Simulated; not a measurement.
Input and command of a plane-wave DFT calculation:

```yaml
crystal:
  lattice:
    - [-3.0351536921, 2.9098564926, 4.8185087616]
    - [2.9834738536, -2.9491477869, 4.8108247331]
    - [3.0517679072, 2.965762002, -4.8428792947]
  atoms:
    - { symbol: Ge, position: [0.7465764459, 0.2473069727, 0.4933671148] }
    - { symbol: Ge, position: [-0.003402492, -0.00564892, -0.0113501642] }
    - { symbol: Se, position: [0.6449051474, 0.6289598856, 0.5115898445] }
    - { symbol: Se, position: [0.3669322794, 0.8967691742, 0.0047161231] }
    - { symbol: Se, position: [0.8683828745, 0.3526288594, 0.9815242654] }
    - { symbol: Se, position: [0.1364228178, 0.1290422587, 0.5062375526] }
basis:
  ecutwfc: 250
kpoints:
  mp_grid: { grid: [6, 6, 6] }
hamiltonian:
  xc: pbe
scf:
  occupations: { method: gaussian, width: 0.02 }
output:
  forces: true
  stress: true
  eigenvalues: true
```

```bash
dft run input.yaml --threads 1 --pin off --max-ram 2560MiB --backend cpu --events-out ev --progress --plain --runs-dir out
```

Processor: Intel(R) Xeon(R) Platinum 8259CL CPU @ 2.50GHz (Skylake/Cascade Lake), 1 thread, on a host shared with other jobs.

Problem. How long does it run, and how much memory does it take?

Solution. About 53 s on 1 thread of Intel(R) Xeon(R) Platinum 8259CL CPU @ 2.50GHz (Skylake/Cascade Lake), on a shared host, peak memory 0.64 GiB. It solves 56 bands at 112 k points (the mesh reduced by the symmetry that the task leaves, which can be less than the crystal's) with about 1545 plane waves, in 7 SCF iterations.
